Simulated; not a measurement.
# Mechanical response of BaO (P6_3/mmc)

```
CELL_PARAMETERS angstrom
3.74645 0.00000 0.00000
-1.87323 3.24452 0.00000
0.00000 0.00000 6.53815
ATOMIC_POSITIONS crystal
Ba 0.33333 0.66667 0.25000
Ba 0.66667 0.33333 0.75000
O 0.00000 0.00000 0.50000
O 0.00000 0.00000 0.00000
```

Level of theory, where no other is named: PBEsol, all-electron LAPW, scalar-relativistic. k mesh 6×6×4, strains of ±0.005, fixed occupations, basis error target 1 meV/atom. The cell was relaxed by PAW under this functional, which moved its volume by -5 % from the database entry's. The structure is one entry of a database and needn't be the stable phase.

The cell is hexagonal and carries a residual pressure of 0.01 GPa at this level. Each strain component that symmetry leaves independent is applied at ±0.005, the ions relax wherever a strain frees them, and the stress (tension positive, GPa) is read. Shears are engineering strains, γ = 2ε.

```
strain    size      σxx      σyy      σzz      σyz     σxz     σxy
    xx  -0.005  -0.5919  -0.3469  -0.2033   0.0000  0.0000  0.0000
    xx  +0.005   0.5581   0.3242   0.1740   0.0000  0.0000  0.0000
    zz  -0.005  -0.2018  -0.2018  -0.8735   0.0000  0.0000  0.0000
    zz  +0.005   0.1756   0.1756   0.8434   0.0000  0.0000  0.0000
    yz  -0.005  -0.0103  -0.0106  -0.0134  -0.1254  0.0000  0.0000
    yz  +0.005  -0.0103  -0.0106  -0.0134   0.1254  0.0000  0.0000
```

A central difference gives one constant, for example C11 ≈ (0.5581 − (-0.5919))/(0.01) = 115.0 GPa; the program then imposes the crystal's symmetry on the whole matrix.

(1) What are the independent elastic constants?

(2) Is the crystal stable against homogeneous strain?

(3) What moduli does a random aggregate of grains have?

(4) With the density of 6.407 g/cm³, how fast does sound travel, and what Debye temperature follows?

(5) How far do the constants move if PAW replaces LAPW in the same cell?

Answers

(1) C11 = 115.0, C12 = 67.1, C13 = 37.7, C33 = 171.7, C44 = 25.1 GPa.

(2) The least eigenvalue of the 6×6 matrix is 23.9 GPa, so yes.

(3) Voigt and Reuss bounds: B from 75.9 to 76.3 and G from 27.9 to 32.1 GPa; their means are B = 76.1 and G = 30.0 GPa. Then E = 9BG/(3B + G) = 79.5 GPa, ν = (3B − 2G)/(6B + 2G) = 0.326 and B/G = 2.54, on the ductile side of Pugh's 1.75 (a rule of thumb, made for metals; it doesn't predict ductility here).

(4) 

| direction | slow (m/s) | middle (m/s) | fast (m/s) |
| --- | --- | --- | --- |
| x | 1933 | 1978 | 4236 |
| y | 1933 | 1978 | 4236 |
| z | 1978 | 1978 | 5176 |

The mean of v⁻³ over directions and branches gives v_m = 2374 m/s and θ_D = (ħ/k_B) v_m (6π²n)^(1/3) = 261 K, n being atoms per volume. Young's modulus spans 67 to 156 GPa over directions, and the universal anisotropy index is 0.76.

(5) 

```csv
constant,LAPW (GPa),PAW (GPa),difference
C11,115.0,114.8,-0.2
C12,67.1,67.1,0.0
C13,37.7,37.7,0.0
C33,171.7,171.7,0.0
C44,25.1,25.0,-0.1
```

Caveats: the frozen-core PAW files of the compared runs were fitted under PBE, their cores solved anew for this functional.

Timing: of two timed runs behind this (PBEsol elastic-constant; inputs of 4 atoms), the shorter took 33 s of wall time and the longer 3.5 min, on 2 threads of Intel Xeon Platinum 8259CL (Skylake/Cascade Lake). Launch command: `dft run input.yaml --threads 2 --pin off --max-ram 5120MiB --backend cpu --events-out ev --progress --plain --runs-dir out`. The hosts were shared with other jobs. The program was a development build.
